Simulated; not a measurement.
**Te2Mo: stiffness from strained cells**

Aim: the elastic tensor from the stress of slightly strained cells, and the moduli that follow. Runs: reference run (LAPW). Companion runs by PAW are cited.

Method: DFT LDA, all-electron LAPW, scalar-relativistic unless said.

## Step 1: The starting structure

Symmetry: P6_3/mmc, No. 194, hexagonal system. Conventional cell: a = 3.473 Å, b = 3.473 Å, c = 13.765 Å, α = 90.00°, β = 90.00°, γ = 120.00°. Te (site symmetry 3m) is surrounded by 3 Mo at 2.69 Å. Around Mo (site symmetry -6m2) lie 6 Te at 2.69 Å.

Coordinates:

```cif
data_structure
_symmetry_space_group_name_H-M 'P 1'
_symmetry_Int_Tables_number 1
_cell_length_a 3.4731
_cell_length_b 3.4731
_cell_length_c 13.7646
_cell_angle_alpha 90.000
_cell_angle_beta 90.000
_cell_angle_gamma 120.000
_cell_volume 143.79
loop_
_atom_site_label
_atom_site_type_symbol
_atom_site_fract_x
_atom_site_fract_y
_atom_site_fract_z
_atom_site_occupancy
Te1 Te 0.33333 0.66667 0.61952 1
Te2 Te 0.66667 0.33333 0.11952 1
Te3 Te 0.33333 0.66667 0.88048 1
Te4 Te 0.66667 0.33333 0.38048 1
Mo1 Mo 0.33333 0.66667 0.25000 1
Mo2 Mo 0.66667 0.33333 0.75000 1
```

Cartesian axes are those of the input's lattice vectors. The structure goes back to a database entry.

## Step 2: Reference run, LAPW

input.yaml

```yaml
crystal:
  lattice:
    - [3.47313890945, 0.0, 0.0]
    - [-1.73656945472, 3.00782652645, 0.0]
    - [0.0, 0.0, 13.76463009401]
  atoms:
    - { symbol: Te, position: [0.333333333333, 0.666666666667, 0.619520254883] }
    - { symbol: Te, position: [0.666666666667, 0.333333333333, 0.119520254883] }
    - { symbol: Te, position: [0.333333333333, 0.666666666667, 0.880479745117] }
    - { symbol: Te, position: [0.666666666667, 0.333333333333, 0.380479745117] }
    - { symbol: Mo, position: [0.333333333333, 0.666666666667, 0.25] }
    - { symbol: Mo, position: [0.666666666667, 0.333333333333, 0.75] }
kpoints:
  mp_grid: { grid: [6, 6, 2] }
scf:
  occupations: { method: fixed }
hamiltonian:
  xc: lda
  pseudopotentials: { kind: all_electron, lapw: { basis_error: 0.001 } }
elastic:
  mode: relaxed_ion
  stencil: two_point
  amplitude: 0.005
```

The run is started by

```bash
$ dft run input.yaml --threads 2 --pin off --max-ram 6144MiB --backend cpu --events-out ev --progress --plain --runs-dir out
```

Before running it: what results should come out? Wanted: C11; C12; C13; C33; C44; bulk, shear and Young's modulus; Debye temperature from sound speeds; universal anisotropy index.

The runs gave:

```
                           quantity           value
                         C11 (LAPW)         141 GPa
                         C12 (LAPW)          34 GPa
                         C13 (LAPW)          15 GPa
                         C33 (LAPW)          52 GPa
                         C44 (LAPW)          26 GPa
    bulk, shear and Young's modulus  45, 36, 86 GPa
Debye temperature from sound speeds           234 K
         universal anisotropy index            1.16
```

What this shows: All eigenvalues are positive, so the crystal is mechanically stable; by LAPW K = 45 and G = 36 GPa, K/G = 1.25, on the brittle side of Pugh's rough line at 1.75, which was drawn for metals. Young's modulus runs from 49 to 131 GPa with direction. PAW's constants lie within 0.4 GPa of LAPW's. Cautions: no dispersion correction, so the spacing and stiffness between layers or molecules are uncertain.

**Sources of the measured values.**

Refinement of the X-ray pair distribution function of a ground, Te-flux-grown powder at 300 K gives a = 3.5186 Å and c = 13.9631 Å [11]. The smallest, indirect gap was measured in three ways on crystals grown by chemical vapour transport: 0.83 ± 0.05 eV from the threshold voltages of ionic-liquid-gated flakes at 270 K, 0.88 ± 0.05 eV from the extrapolated optical absorption edge at room temperature, and 0.96 ± 0.02 eV from tunnelling band onsets at 77 K [3]. The errors stand for band tails, the unknown energy of the phonon involved and sample-to-sample scatter, respectively [3]. Cooling widens the gap, which may explain part of the higher tunnelling value. Ellipsometry on exfoliated multilayers places the A exciton at 1.062 eV [10]; this is a bound state, so it lies below the direct quasiparticle gap. At 1550 nm the refractive index is about 4.84 in-plane and 3.3 out-of-plane [10], the latter being harder to determine by this technique. Photoemission from bulk-like flakes at 30–40 K gives a valence-band splitting at K of 252 meV, larger than in the monolayer and bilayer [8]. The splitting contains both spin-orbit and interlayer coupling, so a scalar-relativistic calculation is no match for it. The hole mass fitted at K along Γ–K is 1.56 m₀, about 2.5 times the value calculated in the same paper [8]; it depends on the fit range and should be used with caution.

Room-temperature Raman spectra of commercial crystals show E₂g² at 26.9, E₁g at 119.6 (edge plane only), A₁g at 173.3 and E₂g¹ at 234.0 cm⁻¹ with 632.8 nm excitation [1]. With 488 nm excitation, A₁g is at 174.47 cm⁻¹ and the high-frequency in-plane mode, there labelled E₂g², at 235.80 cm⁻¹ [2]; the two sets thus differ by 1–2 cm⁻¹. Bands at 143.3, 183.4, 201.7 and 207.4 cm⁻¹ are assigned to second-order processes at M [1] and are not zone-centre frequencies. The silent bulk modes B₂g (40.3 cm⁻¹), E₂u (117.2 cm⁻¹) and B₁u (168.9 cm⁻¹) are derived from a force-constant fit to N-layer Raman data [4]. The infrared-active E₁u mode appears at 235 cm⁻¹ in absorption spectra taken under pressure [5]. Resistivity indicates metallization at 15 GPa [6]. Muon spin rotation finds a local field that saturates at 200 mT at low temperature, read as long-range magnetic order below about 40 K [11]. A later study concludes that the host has no intrinsic magnetic order and that the signal comes from a magnetic muonium state [7]; on that reading the field does not describe the undisturbed crystal. In a few-layer film on sapphire with Te:Mo = 1.91, the Mo 3d₅/₂ and 3d₃/₂ binding energies are 227.8 and 230.9 eV, and those of Te 3d₅/₂ and 3d₃/₂ are 572.4 and 582.8 eV [9]. The separation of the two 3d₅/₂ levels, 344.7 eV [9], does not depend on the energy reference and is the safer quantity to compare.

Sources

[1] "Polarization analysis of first- and second-order Raman scattering from MoTe$_2$ single crystal" (2016, arXiv:1612.06218)
[2] "MBE growth of 2H-MoTe2 and 1T'-MoTe2 on 3D substrates" (2017, arXiv:1705.00651)
[3] "Surface transport and band gap structure of exfoliated 2H-MoTe$_2$ crystals" (2014, arXiv:1407.1219)
[4] "Unified description of the optical phonon modes in $N$-layer MoTe$_2$" (2015, arXiv:1509.02823)
[5] "Broadband infrared study of pressure-tunable Fano resonance and metallization transition in 2H-MoTe2" (2022, doi:10.1038/s41598-022-22089-0)
[6] "Superconductivity in Weyl Semimetal Candidate MoTe2" (2015, arXiv:1508.03502)
[7] "Hydrogen-impurity induced unconventional magnetism in semiconducting molybdenum ditelluride" (2022, arXiv:2206.03051)
[8] "Direct Measurement of the Electronic Structure and band gap nature of atomic-layer-thick 2H-MoTe2" (2020, arXiv:2001.05894)
[9] "Structural and Electrical Properties of MoTe$_2$ and MoSe$_2$ Grown by Molecular Beam Epitaxy" (2016, arXiv:1603.02656)
[10] "Optical Constants of Several Multilayer Transition Metal Dichalcogenides Measured by Spectroscopic Ellipsometry in the 300–1700 nm Range: High Index, Anisotropy, and Hyperbolicity" (2022, doi:10.1021/acsphotonics.2c00433)
[11] "Magnetism in Semiconducting Molybdenum Dichalcogenides" (2017, arXiv:1711.05392)

Run times: 3 timed runs behind this (LDA elastic-constant; inputs of 6 atoms) took 2.1 to 22 min of wall time each, on 2 threads of Arm Neoverse V2. The machines were shared, and the program was a development build.
